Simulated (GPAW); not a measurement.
Runs of GPAW 26.7.0 on MgBr2. It takes space group P-3m1 (No. 164, trigonal). Conventional cell: a = 3.810 Å, b = 3.810 Å, c = 6.260 Å, α = 90.00°, β = 90.00°, γ = 120.00°. Br (site symmetry 3m) is surrounded by 3 Mg at 2.70 Å. Mg (site symmetry -3m) has 6 Br at 2.70 Å as nearest neighbours. 

```csv
task,level,potentials or basis,cell,k mesh,band path,band points,optimizer,fmax,max steps,gap on the mesh (eV),pressure (GPa),relaxed volume (Å³/atom),largest force (eV/Å)
band structure,r2SCAN,"GPAW PAW data sets (gpaw-data 1.2.1), pw",as given,7 × 7 × 4,"GMKGALHA,LM,KH",60,-,-,-,5.12,-0.2,-,0.43
relaxation of cell and atoms,PBEsol+D4,"PAW data sets generated in the run's folder for this functional, pw",relaxed,6 × 6 × 3,-,-,BFGS,0.02 eV/Å,60,4.30,0.1,25.59,0.02
relaxation of cell and atoms,PBEsol+D3(BJ),"PAW data sets generated in the run's folder for this functional, pw",relaxed,6 × 6 × 3,-,-,BFGS,0.02 eV/Å,60,(c),0.1,(b),0.01
band structure,LDA,"the program's PAW data sets (release 1.2.1) made for this functional, pw",as given,7 × 7 × 4,"GMKGALHA,LM,KH",60,-,-,-,3.94,-2.6,-,(a)
```

Alike in all rows: no spin polarisation; cutoff (eV) 800; smearing fermi-dirac 0.05 eV.

Q: Fill in the values left out.

A: (a) 0.49; (b) 24.86; (c) 4.28.

Caveats: the cell's inner coordinates are idealised or old, which leaves forces on the atoms (some runs); the real-space grid changes only in steps as the cell moves (some runs); an odd mesh through Γ misses points on the zone boundary, where band edges often lie (some runs); the PAW data sets were made with another functional, which shifts forces and pressure a little (some runs).

A k mesh can miss the band edges, and the runs leave out spin-orbit coupling on Br.

Not every run made on this cell is shown here.

Wall times with 3 atoms in the input: LDA band structure, 54 s; PBEsol+D4 cell relaxation, 5 min; r2SCAN band structure, 5.8 min; PBEsol+D3(BJ) cell relaxation, 7.6 min. They ran on one thread of various Arm Neoverse and Intel Xeon processors. The times give a sense of scale, and aren't a controlled comparison. The hosts were shared, so the times are rough.
